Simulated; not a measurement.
What DFT gives for ScPO4

```xyz
12
Lattice="-3.2583 3.2583 2.8711 3.2583 -3.2583 2.8711 3.2583 3.2583 -2.8711" Properties=species:S:1:pos:R:3 pbc="T T T"
Sc    0.0000    4.8875    0.7178
Sc    3.2583   -1.6292    2.1533
P     0.0000    1.6292    2.1533
P     3.2583    1.6292    0.7178
O     0.0000    0.4562    1.1869
O     4.4313    1.6292   -0.2486
O     0.0000    2.8022    1.1869
O     2.0853    1.6292   -0.2486
O     3.2583    2.8022    1.6842
O     1.1730    1.6292    3.1198
O     3.2583    0.4562    1.6842
O    -1.1730    1.6292    3.1198
```

The numbers come from plane-wave PAW DFT: r2SCAN, no spin polarisation, 500 eV, 6×6×6 Γ-centred k points, fermi-dirac occupations (width 0.1 eV). Nothing was relaxed.

**Electronic structure.** The gap is 5.35 eV, indirect (the least direct gap found is 5.60 eV). A semilocal functional usually gives too small a gap.
**Forces.** The largest is on O5 (and as large on other atoms): 0.70 eV/Å, components (0.00, -0.60, -0.35). It makes 170° with the line to a nearest neighbour, P3 at 1.52 Å, pointing away from it.
**Stress.** The pressure is 8.1 GPa (compression positive), so with the atoms held at these fractions the cell would first expand. The principal stresses 7.7, 7.7, 8.8 GPa differ, so its shape would change too.
**Band edges.** Within 0.7 eV of the edges, the states project mainly on O p (96 %) below the gap and on Sc d (88 %) above it.

Origin: a database entry at a rescaled volume.

Run time: the run behind this (12 atoms in its input) took 2.3 min on one thread (processor not recorded). The program was a development build.
